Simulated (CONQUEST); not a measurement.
**Cu3N under changes of volume**

One of the cells (13.794 Å³/atom); the others are scaled copies at fixed shape and fractional positions:

```
CELL_PARAMETERS angstrom
3.80700 0.00000 0.00000
0.00000 3.80700 0.00000
0.00000 0.00000 3.80700
ATOMIC_POSITIONS crystal
Cu 0.50000 0.00000 0.00000
Cu 0.00000 0.50000 0.00000
Cu 0.00000 0.00000 0.50000
N 0.00000 0.00000 0.00000
```

```yaml
Program: CONQUEST 1.3
Functional: PBEsol
Potentials_or_basis: PseudoDojo NC PBEsol, DZP, grid of 40 × 40 × 40 points
k_mesh: 7 × 7 × 7
Occupations: fermi-dirac, width 0.05 eV
Spin: no spin polarisation
```

| volume (Å³/atom) | energy over the lowest point (meV/atom) | pressure (GPa) | gap on the mesh (eV) |
| --- | --- | --- | --- |
| 12.966 | ? | ? | ? |
| 13.242 | 3.11 | 3.6 | 1.00 |
| 13.518 | 0.00 | 0.5 | 1.03 |
| 13.794 | 0.95 | -1.5 | 1.06 |
| 14.070 | 5.64 | -3.8 | 1.09 |
| 14.346 | 14.25 | -6.1 | 1.11 |
| 14.622 | 26.36 | -7.9 | 1.05 |

Question: What does the run at 12.966 Å³/atom give?

Answer: Energy over the lowest point 12.66 meV/atom; pressure 7.5 GPa; gap on the mesh 0.96 eV.

Worked out: A Birch-Murnaghan fit of order 3 (a polynomial in V^(-2/3)) to the other rows has its minimum at 13.59 Å³/atom with B0 = V·E''(V) = 113 GPa (rough, since the energies scatter). It gives 10.29 meV/atom at 12.966 Å³/atom, against the run's 12.66, and -dE/dV = 5.4 GPa, against 7.5. A parabola through the other rows of the gap, of slope 3.8 eV per unit of ln V there, extrapolates to 0.92 eV, against the run's 0.96.

Energies are extrapolated to zero smearing.

Caveats: an odd mesh through Γ misses points on the zone boundary, where band edges often lie; the basis of atomic orbitals isn't converged, which shifts pressures, moduli and gaps.

Time and hardware: 7 timed runs behind this (PBEsol equation of state) needed 3.8 to 4.3 min of wall time each (median 4.2 min), on one thread of Intel Xeon at 2.5 GHz (Skylake/Cascade Lake). Launch command: `OMP_NUM_THREADS=1 Conquest`. The hosts were shared with other jobs.
